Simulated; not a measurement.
Set up this calculation, as the native input.

```
Task                : relaxation of cell and atoms
Functional          : LDA
Potentials or basis : built-in PAW
Cutoff              : 420 eV (not typed: the program's choice for these potentials)
k mesh              : 11 × 11 × 11
Occupations         : fermi-dirac, width 0.05 eV
Spin                : no spin polarisation
```

The system is TaP.

```
Ta P
1.0
    -1.66250    1.66250    5.70070
     1.66250   -1.66250    5.70070
     1.66250    1.66250   -5.70070
Ta P
2 2
Direct
  0.74958 0.74958 0.00000
  0.49958 0.99958 0.50000
  0.16642 0.16642 0.00000
  0.91642 0.41642 0.50000
```

The cell is a database's computed one.

The input as run:

input.yaml

```yaml
crystal:
  lattice:
    - [-1.6624996, 1.6624996, 5.70069652]
    - [1.6624996, -1.6624996, 5.70069652]
    - [1.6624996, 1.6624996, -5.70069652]
  atoms:
    - { symbol: Ta, position: [0.74958442, 0.74958442, 0.0] }
    - { symbol: Ta, position: [0.49958442, 0.99958442, 0.5] }
    - { symbol: P, position: [0.16641757, 0.16641757, 0.0] }
    - { symbol: P, position: [0.91641757, 0.41641757, 0.5] }
hamiltonian:
  xc: lda
  pseudopotentials: { kind: paw }
kpoints:
  mp_grid: { grid: [11, 11, 11] }
scf:
  occupations: { method: fermi_dirac, width: 0.05 }
output:
  forces: true
  stress: true
  eigenvalues: true
relax:
  f_tol: 0.01
  max_steps: 40
  cell: { stress_tol: 0.05 }
```

Potentials or basis: built-in PAW.

Run with:

```console
$ dft run input.yaml --threads 2 --pin off --max-ram 5632MiB --backend cpu --events-out ev --progress --plain --runs-dir out
```

Results of the run:

```yaml
Relaxed_volume: 15.17 Å³/atom
Relaxed_cell: a = 6.066 Å, b = 6.066 Å, c = 6.066 Å, α = 148.52°, β = 148.52°, γ = 45.11°
Space_group_after_relaxing_to_0.05_Å: I4_1md (No. 109)
Energy_gained_by_relaxing: 14.9 meV/atom
Ionic_steps: 7
Pressure_after_relaxing: 0.0 GPa
Largest_force_after_relaxing: 0.003 eV/Å
Band_gap_on_the_k_mesh: none (metal or under the smearing width)
```

Caveat: the plane-wave basis is chosen anew once the cell has moved, so the energies of steps on either side of that aren't comparable; the PAW data sets come from PBE, with cores solved anew for the run's functional, which leaves a small shift of forces and pressure.

Wall time 19 s on 2 threads of AMD EPYC 9R45 96-Core Processor (Zen 5), with other jobs on the host, peak memory 0.55 GiB.
